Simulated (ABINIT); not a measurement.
Input of an ABINIT 10.8.3 (patched build) run:

The input run.abi:

```
pp_dirpath "./"
pseudos "Y.upf, N.upf"

acell 3.4485597718 3.4485597718 3.4485597718 Angstrom
rprim
     0.0000000000     0.7071067812     0.7071067812
     0.7071067812     0.0000000000     0.7071067812
     0.7071067812     0.7071067812     0.0000000000
ntypat 2
znucl 39 7
natom 2
typat 1 2
xcart
     0.0000000000     0.0000000000     0.0000000000
     2.4385000000     2.4385000000     2.4385000000 Angstrom

ecut 952.398519 eV

kptopt 1
ngkpt 6 6 6
nshiftk 1
shiftk 0.0 0.0 0.0

ixc 11

nband 10
occopt 1

nstep 100
tolvrs 1.0e-10
diemac 6.0

iomode 3
prtwf 0
prteig 0
prtebands 0
enunit 1
prtvol 2
prtden 1
prtvha 1
prtvclmb 1
prtpot 1
prtelf 1
```

Potentials or basis: PseudoDojo NC SR PBE v0.4.1 standard.

Command:

```console
$ mpirun --bind-to none -np 8 abinit run.abi > log 2>&1
```

Problem. Predict the pressure.

Solution. 2.6 GPa.

Problem. Estimate the band gap on the k mesh.

Solution. 0.16 eV, indirect (least direct gap 0.55 eV).

A k mesh can miss the band edges.

Time and hardware: a run of the PBE single point behind this (2 atoms in its input) took 5.2 s (wall time) on 8 MPI ranks of Arm Neoverse N1. The host was shared with other jobs.
